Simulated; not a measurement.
# AgI (Fm-3m): further runs, part 2 of 2

## (4) Elastic constants, PBE

File input.yaml:

```yaml
crystal:
  lattice: { a: 6.169, b: 6.169, c: 6.169, alpha: 90.0, beta: 90.0, gamma: 90.0 }
  space_group: 225
  reduce_to_primitive: true
  atoms:
    - { symbol: I, wyckoff: "4b", position: [0.5, 0.0, 0.0] }
    - { symbol: Ag, wyckoff: "4a", position: [0.0, 0.0, 0.0] }
hamiltonian:
  xc: pbe
  pseudopotentials: { kind: nc, accuracy: standard }
kpoints:
  mp_grid: { grid: [6, 6, 6] }
scf:
  occupations: { method: fixed }
output:
  forces: true
  stress: true
elastic:
  mode: relaxed_ion
  stencil: two_point
```

Potentials or basis: PseudoDojo standard (PBE files).

Run with:

```bash
$ dft run input.yaml --threads 1 --pin off --max-ram 2560MiB --backend cpu --events-out ev --progress --plain --runs-dir out
```

Log:

```text
Warning: RAYON_NUM_THREADS=1 ignored (pool sized by the plan → 1); use --threads N
crystal.space_group: 225 is read as Fm-3m: the typed cell holds I4Ag4 (I 4b, Ag 4a). Least distances (Å): I–I 4.362, I–Ag 3.084, Ag–Ag 4.362
crystal.space_group generates its sites in this order, which a site index counts, at these fractional coordinates of the primitive cell where crystal.reduce_to_primitive is true, and else of the cell that is read (crystal.supercell repeats the list replica by replica, and crystal.defects acts on that): 0: I [0.500000, 0.500000, 0.500000]; 1: Ag [0.000000, 0.000000, 0.000000];
Engine: dft, x86_64-unknown-linux-gnu
Pseudopotentials: kind: nc
Pseudopotential: I, nc, valence charge 7, recommended cutoff 952.398519 eV (normal), I.nc.paw (PseudoDojo's, or run here from an input of PseudoDojo's; its table is named by hamiltonian.pseudopotentials.accuracy)
Pseudopotential: Ag, nc, valence charge 19, recommended cutoff 1115.666836 eV (normal), Ag.nc.paw (PseudoDojo's, or run here from an input of PseudoDojo's; its table is named by hamiltonian.pseudopotentials.accuracy)
Functional definition: PBE
  parameter kappa = 0.804
  parameter beta = 0.06672455060314922
  exchange = pbe_x(kappa = kappa, mu = beta*pi^2/3)
  correlation = pbe_c(beta = beta)
Crystal: 2 atoms, lattice volume = 58.693 Å³
Basis set: ecut = 1115.666836 eV, 4957 PW (Γ), exchange–correlation on 96×96×96 points (8 copies of the dense FFT grid, shifted against one another)
Bands: 17, of which v1, the nominal top of the filled ones, is band 13 counted from 1 (12 counted from 0)
Symmetry: 48 space group operations
Space group: Fm-3m (ITA 225), of the structure as read, at distance tolerance 3.9e-5 Å
k-points: 16 of 216
Non-local potential: I, projectors of the file, l = 0: 2, l = 1: 2, l = 2: 2, l = 3: 2
Non-local potential: Ag, projectors of the file, l = 0: 2, l = 1: 2, l = 2: 2
Initial density: superposition of atomic densities (chi_scale 0.1, normalization cell, long waves kept (reshape's long-wave potential 0.00 eV rms))
Initial wavefunctions: pseudopotential atomic-orbital guess
Functional: x = pbe(κ = 0.804, μ = 0.2195149727645171), c = pbe(β = 0.06672455060314922)
SCF iter   1: F=—  HF=-4570.834863 eV  |F-HF|=—  |Δ(HF+E_count)|=         —  Δρ=2.69e-2  dr2=4.40e-1  ethr=3.10e-3  ⟨swp⟩=5.0  Hψ=1154  notcnv=0  defer=27
preconditioner: auto → none  [insulator: Δε(μ)=0.641 eV  Ē_g=9.791 eV  n_scr=14 (ndim 8)  ℏωp=20.6 eV  f_vac=0.005  ε∞_Penn≈5.4]
SCF iter   2: F=—  HF=-4570.734497 eV  |F-HF|=—  |Δ(HF+E_count)|=   1.00e-1  Δρ=1.38e-2  dr2=1.06e-1  ethr=1.69e-3  ⟨swp⟩=3.7  Hψ=653  notcnv=0  defer=29
SCF iter   3: F=—  HF=-4570.704089 eV  |F-HF|=—  |Δ(HF+E_count)|=   3.04e-2  Δρ=2.83e-3  dr2=2.32e-3  ethr=4.08e-4  ⟨swp⟩=3.1  Hψ=573  notcnv=0  defer=29
SCF iter   4: F=—  HF=-4570.704978 eV  |F-HF|=—  |Δ(HF+E_count)|=   8.89e-4  Δρ=7.28e-4  dr2=1.73e-4  ethr=8.93e-6  ⟨swp⟩=2.0  Hψ=485  notcnv=0  defer=29
SCF iter   5: F=—  HF=-4570.705062 eV  |F-HF|=—  |Δ(HF+E_count)|=   8.38e-5  Δρ=9.96e-5  dr2=3.85e-6  ethr=6.66e-7  ⟨swp⟩=2.0  Hψ=451  notcnv=0  defer=29
SCF iter   6: F=—  HF=-4570.705057 eV  |F-HF|=—  |Δ(HF+E_count)|=   4.79e-6  Δρ=3.87e-5  dr2=7.83e-7  ethr=1.48e-8  ⟨swp⟩=2.1  Hψ=482  notcnv=0  defer=10
SCF iter   7: F=—  HF=-4570.704922 eV  |F-HF|=—  |Δ(HF+E_count)|=   1.35e-4  Δρ=8.63e-6  dr2=4.14e-8  ethr=3.01e-9  ⟨swp⟩=2.4  Hψ=453  notcnv=0  defer=1
SCF iter   8: F=—  HF=-4570.704922 eV  |F-HF|=—  |Δ(HF+E_count)|=   1.19e-8  Δρ=1.53e-6  dr2=1.12e-9  ethr=1.59e-10  ⟨swp⟩=2.2  Hψ=453  notcnv=0  defer=1
SCF iter   9: F=—  HF=-4570.704922 eV  |F-HF|=—  |Δ(HF+E_count)|=  2.91e-10  Δρ=1.11e-7  dr2=4.47e-12  ethr=4.31e-12  ⟨swp⟩=2.4  Hψ=480  notcnv=0  defer=1
SCF iter  10: F=-4570.704922 eV  HF=-4570.704922 eV  |F-HF|=1.82e-12  |Δ(HF+E_count)|=    0.00e0  Δρ=1.18e-8  dr2=2.99e-14  ethr=1.00e-12  ⟨swp⟩=7.0  Hψ=1908  notcnv=0
SCF 1 converged in 10 iterations: F = -4570.704922 eV  dr2 = 2.99e-14
Crystal: 2 atoms, lattice volume = 58.575 Å³
Symmetry: 16 space group operations
k-points: 30 of 216
Initial density: handed on by an earlier stage of this run
Initial wavefunctions: those handed on with the density
iter 1 solved again at ethr=4.37e-7 eV; its pass at ethr=3.10e-3 eV (dr2=1.14e-4 eV) is discarded
[... 29 lines left out ...]
SCF iter   6: F=—  HF=-4570.704923 eV  |F-HF|=—  |Δ(HF+E_count)|=  5.46e-12  Δρ=2.91e-8  dr2=2.32e-13  ethr=8.93e-14 (applied; sched 1.00e-12)  ⟨swp⟩=2.3  Hψ=1364  notcnv=0  defer=56
SCF iter   7: F=-4570.704923 eV  HF=-4570.704923 eV  |F-HF|=0.00e0  |Δ(HF+E_count)|=  2.73e-12  Δρ=7.98e-9  dr2=1.80e-14  ethr=1.00e-12  ⟨swp⟩=5.7  Hψ=3373  notcnv=0
SCF 4 converged in 7 iterations: F = -4570.704923 eV  dr2 = 1.80e-14
iter 1 solved again at ethr=1.00e-12 eV; its pass at ethr=3.10e-3 eV (dr2=1.22e-10 eV) is discarded
SCF iter   1: F=—  HF=-4570.704923 eV  |F-HF|=—  |Δ(HF+E_count)|=         —  Δρ=2.07e-6  dr2=1.05e-10  ethr=1.00e-12  ⟨swp⟩=4.2  Hψ=4906  notcnv=0  defer=51
SCF iter   2: F=—  HF=-4570.704923 eV  |F-HF|=—  |Δ(HF+E_count)|=   5.75e-9  Δρ=1.02e-6  dr2=2.40e-11  ethr=4.05e-13 (applied; sched 1.00e-12)  ⟨swp⟩=2.6  Hψ=1365  notcnv=0  defer=51
SCF iter   3: F=—  HF=-4570.704923 eV  |F-HF|=—  |Δ(HF+E_count)|=  2.56e-10  Δρ=7.55e-8  dr2=2.47e-12  ethr=9.24e-14 (applied; sched 1.00e-12)  ⟨swp⟩=2.0  Hψ=1209  notcnv=0  defer=51
SCF iter   4: F=-4570.704923 eV  HF=-4570.704923 eV  |F-HF|=4.55e-12  |Δ(HF+E_count)|=    0.00e0  Δρ=3.63e-8  dr2=8.42e-14  ethr=1.00e-12  ⟨swp⟩=4.4  Hψ=4024  notcnv=0
SCF 5 converged in 4 iterations: F = -4570.704923 eV  dr2 = 8.42e-14
SCF converged after 10 iterations
Free energy (F): -4570.704922 eV
Harris-Foulkes:  -4570.704922 eV  (|F-HF|=1.82e-12)
Internal energy: -4570.704922 eV  (E = F + TS)
E sigma→0 (E₀):  -4570.704922 eV
Fermi energy:    7.443371 eV
--- Per-component energies (eV) ---
  E_band       = -380.237912
  E_kinetic    = 1534.707639
  E_local      = -4367.119403  (includes V_loc(G=0)·N_el)
  E_nonlocal   = -1.731015
  E_hartree    = 1534.333448
  E_xc         = -738.688642
  E_vxc        = -614.762018  (∫ρ·V_xc dr)
  E_ewald      = -2532.206949
  E_smearing   = -0.000000  (= −TS)
  E_closure    = 0.000000  (closes the sum)
  Σ components = -4570.704922   (vs F -4570.704922, Δ=0.00e0)
--- Forces (eV/Å), atoms counted from 1 ---
  atom   1  I     -0.00000000    -0.00000000    -0.00000000
  atom   2  Ag     0.00000000     0.00000000    -0.00000000
  max |Σ_I F_I| component: 2.10e-30 eV/Å
--- Stress (GPa, compression-positive) ---
       -0.168500      -0.000000      -0.000000
        0.000000      -0.168500       0.000000
       -0.000000      -0.000000      -0.168500
  P = ⅓ Tr σ = -0.1685 GPa (-1.685 kbar)
--- Band table (eV; the first three rows and the last of 16) ---
  k-point 0: bands = ["-83.0659", "-46.5782", "-46.5782", "-46.5782", "-5.3328", "4.3397", "4.3397", "4.3842", "4.3842", "4.3842", "6.1734", "6.1734", "6.1734", "8.4241", "15.6594", "15.6594", "15.6594"]
  k-point 1: bands = ["-83.0659", "-46.5783", "-46.5782", "-46.5782", "-5.2094", "4.0599", "4.0599", "4.1479", "4.4287", "4.4287", "5.2294", "6.5471", "6.5471", "9.7080", "14.1597", "14.9083", "14.9083"]
  k-point 2: bands = ["-83.0659", "-46.5786", "-46.5782", "-46.5782", "-4.9375", "3.1323", "3.6586", "3.6586", "4.5288", "4.5288", "4.8989", "7.1574", "7.1574", "10.8564", "13.2519", "13.4557", "13.4557"]
  k-point 15: bands = ["-83.0659", "-46.5786", "-46.5785", "-46.5784", "-4.7061", "3.6808", "3.7140", "3.9896", "4.6576", "4.7260", "4.8294", "5.0827", "5.5416", "9.7145", "13.7217", "14.4624", "15.3988"]
--- Elastic constants: 2 strain directions × 2 members + reference (group order 48) ---
  dense FFT box of the reference and of every strained cell: 48×48×48
  strains applied: 11, 23; error gains: componentwise 1.00 (the most a stress slope's error grows in a printed constant), spectral 1.73 (1 for all six strains in a standard setting)
  C = ∂σ_k/∂η_j (tension-positive GPa; Voigt order 11 22 33 23 13 12):
        47.304     26.656     26.656     -0.000      0.000     -0.000
        26.656     47.304     26.656     -0.000      0.000     -0.000
        26.656     26.656     47.304     -0.000      0.000     -0.000
         0.000     -0.000      0.000      9.905      0.000     -0.000
         0.000     -0.000      0.000     -0.000      9.905     -0.000
         0.000      0.000      0.000      0.000     -0.000      9.905
  reference stress σ⁰ (GPa):      0.169      0.169      0.169      0.000      0.000      0.000
  C* (energy form; C + prestress term) asymmetry max|C*_kj − C*_jk| = 1.066e-14 GPa — a small one proves nothing (zero by symmetry where the batch's group is 432, −43m or m−3m); a large one is finite-difference/SCF noise where every solve meets its electron count
  moduli (Voigt/Reuss/Hill, GPa): K = 33.54/33.54/33.54   G = 10.07/10.07/10.07   E = 27.46   ν = 0.364
  mechanically stable: yes (min eigenvalue of sym C = 9.90 GPa)
  strain η (Voigt 11):  stress-route row diagonal C_11 = 47.30 GPa, energy-path curvature d²(F+E_count+ΔE)/dδ²/Ω₀ = 47.32 GPa
         δ    σ_11 (GPa)             F (eV)   n_scf  n_hpsi   n_pw
    -2.000e-3       0.0724       -4570.7050161       8   11103   4984   relax 0 steps, max|allowed force component| 1.73e-31 eV/Å
     2.000e-3       0.2616       -4570.7047745       5    8844   4996   relax 0 steps, max|allowed force component| 3.94e-31 eV/Å
  strain η (Voigt 23):  stress-route row diagonal C_44 = 9.90 GPa, energy-path curvature d²(F+E_count+ΔE)/dδ²/Ω₀ = 9.82 GPa
         δ    σ_23 (GPa)             F (eV)   n_scf  n_hpsi   n_pw
    -2.000e-3      -0.0198       -4570.7049232       7   15513   4984   relax 0 steps, max|allowed force component| 4.04e-30 eV/Å
     2.000e-3       0.0198       -4570.7049232       4   12446   4984   relax 0 steps, max|allowed force component| 6.31e-30 eV/Å
```

It took 17 s on 1 thread of AMD EPYC 9B14 (Zen 4), shared host; peak memory 0.53 GiB.

What came out:

```yaml
Free_energy: -4570.7049 eV
Pressure: -0.2 GPa
Band_gap_on_the_k_mesh: 0.73 eV, indirect (least direct gap 2.25 eV)
Elastic_constants_C11_C12_C44: 47, 27, 10 GPa
Voigt_bulk_modulus: 34 GPa
```

Levels at points of the mesh, in eV from the valence-band top:
```
             k point  band 11  band 12  band 13  band 14  band 15  band 16
  (0.00, 0.00, 0.00)    -1.27    -1.27    -1.27     0.98     8.22     8.22
 (0.00, 0.00, -0.50)    -2.54     0.00     0.00     3.43     5.42     5.42
(0.00, -0.50, -0.50)    -2.63    -2.31    -2.31     0.73     5.66     9.20
```

Elastic tensor in Voigt notation (GPa, in the Cartesian axes of the cell as first typed):
```
47 27 27  0  0  0
27 47 27  0  0  0
27 27 47  0  0  0
 0  0  0 10  0  0
 0  0  0  0 10  0
 0  0  0  0  0 10
```

Caveat: spin-orbit coupling is left out, which moves the levels of the heavy elements.

## (5) The runs side by side

```csv
task,level,potentials or basis,spin,U,cell,k mesh,cutoff (eV),smearing,double counting,hubbard projectors,atoms under strain,other keys,gap on the mesh (eV),pressure (GPa)
projected density of states,revPBE+D3(BJ)+U,NC,off,Ag d U = 1.0 eV,as given,8 × 8 × 8,960,tetrahedron uncorrected,amf,ortho-atomic (the default),-,scf.occupations.width = left out; …,0.84,-2.9
ladder of functionals,PBEsol,PseudoDojo standard (PBEsol files),"SOC, no magnetisation",-,volume scaled by 1.08,8 × 8 × 8,1116,methfessel-paxton 0.15 eV,-,-,-,-,0.55,-4.9
elastic constants,PBE,PseudoDojo standard (PBE files),off,-,as given,6 × 6 × 6,1116,fixed,-,-,relaxed,-,0.73,-0.2
```

Caveats: spin-orbit coupling is left out, which moves the levels of the heavy elements (some runs); the potentials were made for another functional, which shifts forces and pressure (some runs).

Total energies depend on the potentials used, so only differences within one code and one set of settings carry meaning.
